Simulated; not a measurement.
Crystal: ZrO2.

```xyz
3
Lattice="0.0000 2.5451 2.5451 2.5451 0.0000 2.5451 2.5451 2.5451 0.0000" Properties=species:S:1:pos:R:3 pbc="T T T"
Zr    0.0000    0.0000    0.0000
O     3.8176    3.8176    3.8176
O     1.2725    1.2725    1.2725
```

Measurements of this composition are mostly on another form, of space group No. 14.

| Property | Result |
| --- | --- |
| Program | unnamed code |
| Task | single point |
| Functional | PBE |
| Potentials or basis | all-electron LAPW, scalar-relativistic |
| Cutoff | 313 eV (chosen from the basis error) |
| Basis error allowed | 0.001 eV/atom |
| k mesh | 9 × 9 × 9 |
| Occupations | fermi-dirac, width 0.05 eV |
| Spin | no spin polarisation |

On this cell: pressure 3.7 GPa; largest force zero by symmetry; band gap on the k mesh 3.41 eV, indirect (least direct gap 3.89 eV).

The same run follows on a disturbed copy (atoms moved at random, drawn with an rms of 0.05 Å):

```
Zr O
1.0
     0.00000    2.54507    2.54507
     2.54507    0.00000    2.54507
     2.54507    2.54507    0.00000
Zr O
1 2
Direct
  0.98815 0.99609 0.01853
  0.75562 0.75533 0.73416
  0.25432 0.26090 0.23340
```

What changes?

The energy moves by +9.6 meV/atom; pressure 4.8 GPa; largest force 0.555 eV/Å; band gap on the k mesh 3.48 eV, indirect (least direct gap 3.92 eV).

Forces in eV/Å, atoms in the order of the input:
```
Zr  -0.293 -0.251  0.398
O    0.328  0.162 -0.152
O   -0.035  0.089 -0.246
```

Stress tensor (GPa, compression positive):
```
 4.85  0.05 -0.47
 0.05  4.86 -0.91
-0.47 -0.91  4.82
```

Caveats: an odd mesh through Γ misses points on the zone boundary, where band edges often lie.

Run times: of two timed runs behind this (PBE single point; inputs of 3 atoms), the shorter took 7.8 s of wall time and the longer 2.3 min, on 2 threads of Arm Neoverse V1. Launch command: `dft run input.yaml --threads 2 --pin off --max-ram 6144MiB --backend cpu --events-out ev --progress --plain --runs-dir out`. The hosts were shared with other jobs. The program was a development build.
